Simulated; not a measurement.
## Magnetic orders of NiPt$_{3}$

The calculation used an electronic-structure code, DFT r2SCAN, scalar-relativistic, plane waves, PAW.

```yaml
crystal:
  lattice:
    - [3.85504, 0.00000, 0.00000]
    - [0.00000, 3.85504, 0.00000]
    - [0.00000, 0.00000, 3.85504]
  atoms:
    - { symbol: Ni, position: [0.00000, 0.00000, 0.00000] }
    - { symbol: Pt, position: [0.00000, 0.50000, 0.50000] }
    - { symbol: Pt, position: [0.50000, 0.00000, 0.50000] }
    - { symbol: Pt, position: [0.50000, 0.50000, 0.00000] }
```

* plane-wave cutoff: 500 eV
* Γ-centred k-mesh: 12×12×12
* occupation rule: Gaussian smearing, 0.1 eV
* list of starting moments (μB, in atom order): 2 0 0 0
* check for lower electronic states after the SCF: off

All runs keep this geometry, which isn't relaxed for the lowest state (largest force there 0.000 eV/Å, pressure -0.9 GPa) and needn't be a stable compound; relaxing each order can shift differences of a few meV. A propagation vector, in units of the reciprocal vectors, doubles the cell, which takes an equally dense mesh. Spin–orbit coupling is left out, which for heavy magnetic ions can matter as much as these differences. r2SCAN tends to overstate moments in metals, so a weak moment here may be absent in the real material. Site moments are spin moments in atom-centred spheres that scale with the neighbour distance. The states are those that the runs reached from these starts; a lower one can exist.

Question: Order the starts by the energy of the state that they reach, lowest first.
A. ferromagnetic
B. no spin
C. antiferromagnetic, doubled cell, propagation vector (1/2, 1/2, 1/2)

Answer: C (0.00 meV/atom), A (7.42 meV/atom), B (43.6 meV/atom).

```json
{"start": "no spin", "ends": "non-magnetic", "energy above lowest (meV/atom)": "43.6", "site moments (μB)": "none over 0.05", "gap on mesh (eV)": "metal", "P (GPa)": "-2.6"}
{"start": "ferromagnetic", "ends": "ferromagnetic", "energy above lowest (meV/atom)": "7.42", "site moments (μB)": "Ni +1.03, Pt +0.23 (×3)", "gap on mesh (eV)": "metal", "P (GPa)": "-0.6"}
{"start": "antiferromagnetic, doubled cell, propagation vector (1/2, 1/2, 1/2)", "ends": "antiferromagnetic", "energy above lowest (meV/atom)": "0.00", "site moments (μB)": "Ni +1.08, Ni -1.08", "gap on mesh (eV)": "metal", "P (GPa)": "-0.9"}
```

Cost: 3 runs of about 3.9 core-minutes in all, on Arm Neoverse V2 (shared hosts).